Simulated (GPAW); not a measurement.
# TaRu (P4/mmm) in GPAW: further runs, part 2 of 2

GPAW 26.7.0.

## Step 3: Relaxation of cell and atoms, PBEsol, target pressure 2 GPa, at which the enthalpy is minimised

run.py reads:

```python
from ase import Atoms
from ase.filters import FrechetCellFilter
from ase.io import write
from ase.optimize import BFGS
from ase.units import GPa
from gpaw import GPAW, PW, setup_paths

setup_paths.insert(0, '.')

atoms = Atoms(['Ta', 'Ru'],
              cell=[[3.053, 0.0, 0.0],
                    [0.0, 3.053, 0.0],
                    [0.0, 0.0, 3.389]],
              scaled_positions=[[0.5, 0.5, 0.5],
                                [0.0, 0.0, 0.0]],
              pbc=True)

calc = GPAW(mode=PW(600),
            xc='PBEsol',
            kpts={'size': (6, 6, 6), 'gamma': True},
            occupations={'name': 'fermi-dirac', 'width': 0.05},
            nbands=28,
            convergence={'density': 1e-05, 'forces': 0.0001},
            maxiter=150,
            txt='gpaw.txt')
atoms.calc = calc
opt = BFGS(FrechetCellFilter(atoms, scalar_pressure=2 * GPa), trajectory='relax.traj', logfile='-')
done = opt.run(fmax=0.02, steps=60)
calc.write('gs.gpw')
write('result.traj', atoms)
print('Converged:', done)
print('Cell:', atoms.cell.cellpar().round(4))
print('Volume:', round(atoms.get_volume(), 4))
print(atoms.get_scaled_positions().round(5))
```

Potentials or basis: PAW data sets generated in the run's folder for this functional, pw.

The run is started by

```
$ gpaw-setup -f PBEsol Ru Ta
$ OMP_NUM_THREADS=1 python run.py
```

gpaw.txt:

```text
__  _  _
 | _ |_)|_||  |
 |__||  | ||/\| - 26.7.0

Input parameters:
  mode=PW(ecut=600.0),
  convergence={'density': 1e-05, 'forces': 0.0001},
  kpts=MonkhorstPack(size=(6, 6, 6), gamma=True),
  maxiter=150,
  nbands=28,
  occupations=Occupations(name='fermi-dirac', width=0.05),
  xc=XC(name='PBEsol')

Diagonalizing LCAO Hamiltonian
Converting LCAO to pw mode
   .-------.
  /|       |
 * |       |
 | |  Ta   |
 | .-------.
 |/       /
 Ru------*

Atoms  # Å, Bohr magnetons
|   | symbol |        x |        y |        z |    initial magnetic moments |
|---|--------|----------|----------|----------|-----------------------------|
| 0 |     Ta | 1.526500 | 1.526500 | 1.694500 | ( 0.0000,  0.0000,  0.0000) |
| 1 |     Ru | 0.000000 | 0.000000 | 0.000000 | ( 0.0000,  0.0000,  0.0000) |

Unit cell  # Å
| periodic |        x |        y |        z |  lengths |    angles |
|----------|----------|----------|----------|----------|-----------|
|      yes | 3.053000 | 0.000000 | 0.000000 | 3.053000 | 90.000000 |
|      yes | 0.000000 | 3.053000 | 0.000000 | 3.053000 | 90.000000 |
|      yes | 0.000000 | 0.000000 | 3.389000 | 3.389000 | 90.000000 |

Number of symmetries: 16
Symmetry operations  # r_c * U_cc + t_c -> r_c
|    | kind |            matrix            |
|----|------|------------------------------|
|  0 |  E   |  1, 0, 0,  0, 1, 0,  0, 0, 1 |
|  1 |  σ   |  1, 0, 0,  0, 1, 0,  0, 0,-1 |
|  2 |  σ   |  1, 0, 0,  0,-1, 0,  0, 0, 1 |
|  3 |  C2  |  1, 0, 0,  0,-1, 0,  0, 0,-1 |
|  4 |  σ   |  0, 1, 0,  1, 0, 0,  0, 0, 1 |
|  5 |  C2  |  0, 1, 0,  1, 0, 0,  0, 0,-1 |
|  6 |  C4  |  0, 1, 0, -1, 0, 0,  0, 0, 1 |
|  7 |  S4  |  0, 1, 0, -1, 0, 0,  0, 0,-1 |
|  8 |  C4  |  0,-1, 0,  1, 0, 0,  0, 0, 1 |
[... 199 lines left out ...]
No gap
No difference between direct/indirect transitions

Stress tensor  # eV/Ang^3
|        x |        y |        z |
|----------|----------|----------|
| 0.036228 | 0.000000 | 0.000000 |
| 0.000000 | 0.036228 | 0.000000 |
| 0.000000 | 0.000000 | 0.027508 |

Forces  # eV/Ang
[... 240 lines left out ...]

Stress tensor  # eV/Ang^3
|        x |        y |        z |
|----------|----------|----------|
| 0.010444 | 0.000000 | 0.000000 |
| 0.000000 | 0.010444 | 0.000000 |
| 0.000000 | 0.000000 | 0.004038 |

Forces  # eV/Ang
|        x |        y |       z |
|----------|----------|---------|
| -0.00000 | -0.00000 | 0.00000 |  # Ta   0
|  0.00000 | -0.00000 | 0.00000 |  # Ru   1
[... 251 lines left out ...]
       Ru

Atoms  # Å, Bohr magnetons
|   | symbol |         x |        y |        z |    initial magnetic moments |
|---|--------|-----------|----------|----------|-----------------------------|
| 0 |     Ta |  1.511139 | 1.511139 | 1.681902 | ( 0.0000,  0.0000,  0.0000) |
| 1 |     Ru | -0.000000 | 0.000000 | 0.000000 | ( 0.0000,  0.0000,  0.0000) |

Unit cell  # Å
| periodic |         x |         y |         z |  lengths |    angles |
|----------|-----------|-----------|-----------|----------|-----------|
|      yes |  3.022278 | -0.000000 | -0.000000 | 3.022278 | 90.000000 |
|      yes | -0.000000 |  3.022278 | -0.000000 | 3.022278 | 90.000000 |
|      yes | -0.000000 | -0.000000 |  3.363805 | 3.363805 | 90.000000 |
[... 156 lines left out ...]
SCF iterations
|iter     | |      energy | eigst |  dens |force |
|---------|-|-------------|-------|-------|------|
|iter:   1| |  -21.566346 | -4.12 |       |      |
|iter:   2| |  -21.566346 | -7.13 | -3.54 |      |
|iter:   3| |  -21.566350c| -7.06 | -3.63 |      |
|iter:   4| |  -21.566353c| -7.34 | -3.98 |      |
|iter:   5| |  -21.566356c| -8.34c| -4.45 |      |
|iter:   6| |  -21.566356c| -8.55c| -4.66 |      |
|iter:   7| |  -21.566356c| -9.66c| -5.65c|      |
|iter:   8| |  -21.566356c|-10.00c| -5.96c|-25.37c|

Converged in 8 steps
Energy contributions relative to reference atoms: (reference = -547228.179055)

Energy contributions:
  Kinetic:           6.968808
  Coulomb:         -11.051459
  Zero:             -0.407202
  External:          0.000000
  Xc:              -17.068689
  Entropy:          -0.015630
  Spinorbit:         0.000000
  ----------------------------
  Free energy:     -21.574171
  Extrapolated:    -21.566356
[... 48 lines left out ...]
       Ru

Atoms  # Å, Bohr magnetons
|   | symbol |         x |         y |        z |    initial magnetic moments |
|---|--------|-----------|-----------|----------|-----------------------------|
| 0 |     Ta |  1.510536 |  1.510536 | 1.684742 | ( 0.0000,  0.0000,  0.0000) |
| 1 |     Ru | -0.000000 | -0.000000 | 0.000000 | ( 0.0000,  0.0000,  0.0000) |

Unit cell  # Å
| periodic |         x |         y |         z |  lengths |    angles |
|----------|-----------|-----------|-----------|----------|-----------|
|      yes |  3.021073 |  0.000000 | -0.000000 | 3.021073 | 90.000000 |
|      yes |  0.000000 |  3.021073 | -0.000000 | 3.021073 | 90.000000 |
|      yes | -0.000000 | -0.000000 |  3.369484 | 3.369484 | 90.000000 |
[... 230 lines left out ...]
       Ru

Atoms  # Å, Bohr magnetons
|   | symbol |         x |         y |        z |    initial magnetic moments |
|---|--------|-----------|-----------|----------|-----------------------------|
| 0 |     Ta |  1.509717 |  1.509717 | 1.686540 | ( 0.0000,  0.0000,  0.0000) |
| 1 |     Ru | -0.000000 | -0.000000 | 0.000000 | ( 0.0000,  0.0000,  0.0000) |

Unit cell  # Å
| periodic |         x |         y |         z |  lengths |    angles |
|----------|-----------|-----------|-----------|----------|-----------|
|      yes |  3.019434 | -0.000000 | -0.000000 | 3.019434 | 90.000000 |
|      yes |  0.000000 |  3.019434 | -0.000000 | 3.019434 | 90.000000 |
|      yes | -0.000000 | -0.000000 |  3.373079 | 3.373079 | 90.000000 |
[... 220 lines left out ...]
Forces  # eV/Ang
|       x |       y |       z |
|---------|---------|---------|
| 0.00000 | 0.00000 | 0.00000 |  # Ta   0
| 0.00000 | 0.00000 | 0.00000 |  # Ru   1

# Writing to gs.gpw (mode='')
```

Results:

```
Free energy                                            : -21.5747 eV
Relaxed volume                                         : 15.38 Å³/atom
Relaxed cell                                           : a = 3.019 Å, b = 3.019 Å, c = 3.373 Å, α = 90.00°, β = 90.00°, γ = 90.00°
Space group after relaxing (to 0.05 Å)                 : P4/mmm (No. 123)
Energy change on relaxing (the enthalpy is what falls) : -4.9 meV/atom
Ionic steps                                            : 6
Pressure after relaxing                                : 1.9 GPa
Band gap on the k mesh                                 : none (metal or under the smearing width)
```

Stress tensor (GPa, compression positive):
```
1.82 0.00 0.00
0.00 1.82 0.00
0.00 0.00 1.92
```

Step by step:
```tsv
step	energy change (eV)	largest force (eV/Å)	pressure (GPa)	volume (Å³)
1	0.0000	0.0000	-5.34	31.59
2	-0.0102	0.0000	-1.33	31.10
3	-0.0093	0.0000	2.15	30.71
4	-0.0095	0.0000	2.04	30.73
5	-0.0098	0.0000	1.82	30.75
6	-0.0097	0.0000	1.86	30.75
```

Final structure:
```
Ta Ru
1.0
     3.01943    0.00000    0.00000
     0.00000    3.01943    0.00000
     0.00000    0.00000    3.37308
Ta Ru
1 1
Direct
  0.50000 0.50000 0.50000
  0.00000 0.00000 0.00000
```

Levels at points of the mesh, in eV from the Fermi level:
| k point | band 11 | band 12 | band 13 | band 14 | band 15 | band 16 | band 17 | band 18 |
| --- | --- | --- | --- | --- | --- | --- | --- | --- |
| (0.00, 0.00, 0.00) | -5.85 | -2.47 | -2.47 | -1.54 | 0.35 | 1.81 | 4.45 | 4.58 |
| (0.00, 0.00, 0.50) | -4.11 | -2.66 | -1.89 | -1.89 | -0.87 | -0.04 | 0.85 | 0.85 |
| (0.50, 0.00, 0.00) | -3.76 | -2.72 | -2.16 | -2.07 | -1.28 | -0.76 | 0.47 | 1.73 |
| (0.50, 0.00, 0.50) | -3.57 | -3.55 | -0.99 | 0.55 | 0.58 | 0.68 | 1.03 | 4.38 |
| (0.50, 0.50, 0.00) | -4.74 | -4.74 | 0.23 | 1.16 | 1.47 | 1.47 | 3.10 | 4.81 |
| (0.50, 0.50, 0.50) | -3.51 | -3.36 | -2.62 | -2.62 | -0.46 | 0.27 | 3.81 | 5.35 |

Caveat: the real-space grid changes only in steps as the cell moves. The run has no spin-orbit coupling, so splittings on Ta are missing.

## Step 4: Relaxation of cell and atoms, PBEsol, target pressure 5 GPa, at which the enthalpy is minimised

Edit run.py of step 3 so:

```diff
@@ -26,3 +26,3 @@
 atoms.calc = calc
-opt = BFGS(FrechetCellFilter(atoms, scalar_pressure=2 * GPa), trajectory='relax.traj', logfile='-')
+opt = BFGS(FrechetCellFilter(atoms, scalar_pressure=5 * GPa), trajectory='relax.traj', logfile='-')
 done = opt.run(fmax=0.02, steps=60)
```

The run is started by

```
$ gpaw-setup -f PBEsol Ru Ta
$ OMP_NUM_THREADS=1 python run.py
```

The run converged. Its results:

```
Free energy                                            : -21.5671 eV
Relaxed volume                                         : 15.21 Å³/atom
Relaxed cell                                           : a = 3.012 Å, b = 3.012 Å, c = 3.352 Å, α = 90.00°, β = 90.00°, γ = 90.00°
Space group after relaxing (to 0.05 Å)                 : P4/mmm (No. 123)
Energy change on relaxing (the enthalpy is what falls) : -1.3 meV/atom
Ionic steps                                            : 5
Pressure after relaxing                                : 5.0 GPa
Band gap on the k mesh                                 : none (metal or under the smearing width)
```

Stress tensor (GPa, compression positive):
```
4.86 0.00 0.00
0.00 4.86 0.00
0.00 0.00 5.14
```

Step by step:
| step | energy change (eV) | largest force (eV/Å) | pressure (GPa) | volume (Å³) |
| --- | --- | --- | --- | --- |
| 1 | 0.0000 | 0.0000 | -5.34 | 31.59 |
| 2 | -0.0108 | 0.0000 | 0.38 | 30.91 |
| 3 | -0.0016 | 0.0000 | 5.23 | 30.39 |
| 4 | -0.0024 | 0.0000 | 5.01 | 30.41 |
| 5 | -0.0026 | 0.0000 | 4.95 | 30.42 |

Final structure:
```cif
data_structure
_symmetry_space_group_name_H-M 'P 1'
_symmetry_Int_Tables_number 1
_cell_length_a 3.0121
_cell_length_b 3.0121
_cell_length_c 3.3524
_cell_angle_alpha 90.000
_cell_angle_beta 90.000
_cell_angle_gamma 90.000
_cell_volume 30.42
loop_
_atom_site_label
_atom_site_type_symbol
_atom_site_fract_x
_atom_site_fract_y
_atom_site_fract_z
_atom_site_occupancy
Ta1 Ta 0.50000 0.50000 0.50000 1
Ru1 Ru 0.00000 0.00000 0.00000 1
```

Levels at points of the mesh, in eV from the Fermi level:
| k point | band 12 | band 13 | band 14 | band 15 | band 16 | band 17 |
| --- | --- | --- | --- | --- | --- | --- |
| (0.00, 0.00, 0.00) | -2.51 | -2.51 | -1.59 | 0.38 | 1.81 | 4.50 |
| (0.00, 0.00, 0.50) | -2.71 | -1.93 | -1.93 | -0.90 | 0.00 | 0.82 |
| (0.50, 0.00, 0.00) | -2.74 | -2.22 | -2.11 | -1.31 | -0.75 | 0.45 |
| (0.50, 0.00, 0.50) | -3.63 | -0.98 | 0.54 | 0.61 | 0.71 | 1.06 |
| (0.50, 0.50, 0.00) | -4.80 | 0.21 | 1.15 | 1.48 | 1.48 | 3.10 |
| (0.50, 0.50, 0.50) | -3.39 | -2.67 | -2.67 | -0.46 | 0.25 | 3.89 |

Caveat: the real-space grid changes only in steps as the cell moves. The run has no spin-orbit coupling, so splittings on Ta are missing.

## Step 5: Relaxation of cell and atoms, PBEsol, target pressure 10 GPa, at which the enthalpy is minimised

Edit run.py of step 4 so:

```diff
@@ -26,3 +26,3 @@
 atoms.calc = calc
-opt = BFGS(FrechetCellFilter(atoms, scalar_pressure=5 * GPa), trajectory='relax.traj', logfile='-')
+opt = BFGS(FrechetCellFilter(atoms, scalar_pressure=10 * GPa), trajectory='relax.traj', logfile='-')
 done = opt.run(fmax=0.02, steps=60)
```

The run is started by

```
$ gpaw-setup -f PBEsol Ru Ta
$ OMP_NUM_THREADS=1 python run.py
```

It converged, with:

```yaml
Free_energy: -21.5434 eV
Relaxed_volume: 14.96 Å³/atom
Relaxed_cell: a = 2.996 Å, b = 2.996 Å, c = 3.332 Å, α = 90.00°, β = 90.00°, γ = 90.00°
Space_group_after_relaxing_to_0.05_Å: P4/mmm (No. 123)
Energy_change_on_relaxing_the_enthalpy_is_what_falls: +10.3 meV/atom
Ionic_steps: 4
Pressure_after_relaxing: 10.0 GPa
Band_gap_on_the_k_mesh: none (metal or under the smearing width)
```

Step by step:
| step | energy change (eV) | largest force (eV/Å) | pressure (GPa) | volume (Å³) |
| --- | --- | --- | --- | --- |
| 1 | 0.0000 | 0.0000 | -5.34 | 31.59 |
| 2 | -0.0069 | 0.0000 | 3.35 | 30.58 |
| 3 | 0.0235 | 0.0000 | 10.45 | 29.87 |
| 4 | 0.0207 | 0.0000 | 9.99 | 29.92 |

Final structure:
```
Ta Ru
1.0
     2.99647    0.00000    0.00000
     0.00000    2.99647    0.00000
     0.00000    0.00000    3.33179
Ta Ru
1 1
Direct
  0.50000 0.50000 0.50000
  0.00000 0.00000 0.00000
```

Levels at points of the mesh, in eV from the Fermi level:
```tsv
k point	band 12	band 13	band 14	band 15	band 16	band 17
(0.00, 0.00, 0.00)	-2.56	-2.56	-1.63	0.39	1.85	4.60
(0.00, 0.00, 0.50)	-2.79	-1.97	-1.97	-0.92	0.03	0.83
(0.50, 0.00, 0.00)	-2.79	-2.29	-2.15	-1.34	-0.76	0.44
(0.50, 0.00, 0.50)	-3.72	-0.99	0.56	0.66	0.76	1.09
(0.50, 0.50, 0.00)	-4.91	0.22	1.18	1.54	1.54	3.16
(0.50, 0.50, 0.50)	-3.46	-2.72	-2.72	-0.46	0.27	3.98
```

Caveat: the real-space grid changes only in steps as the cell moves. The run has no spin-orbit coupling, so splittings on Ta are missing.

## Step 6: Summary

| cell | target pressure | gap on the mesh (eV) | pressure (GPa) |
| --- | --- | --- | --- |
| relaxed | - | none | -0.1 |
| relaxed to 2 GPa | 2 GPa | none | 1.9 |
| relaxed to 5 GPa | 5 GPa | none | 5.0 |
| relaxed to 10 GPa | 10 GPa | none | 10.0 |

Alike in all rows: task relaxation of cell and atoms; level PBEsol; potentials or basis PAW data sets generated in the run's folder for this functional, pw; no spin polarisation; k mesh 6 × 6 × 6; cutoff (eV) 600; smearing fermi-dirac 0.05 eV.

Caveats: the real-space grid changes only in steps as the cell moves.

Total energies depend on the potentials used, so only differences within one code and one set of settings carry meaning.
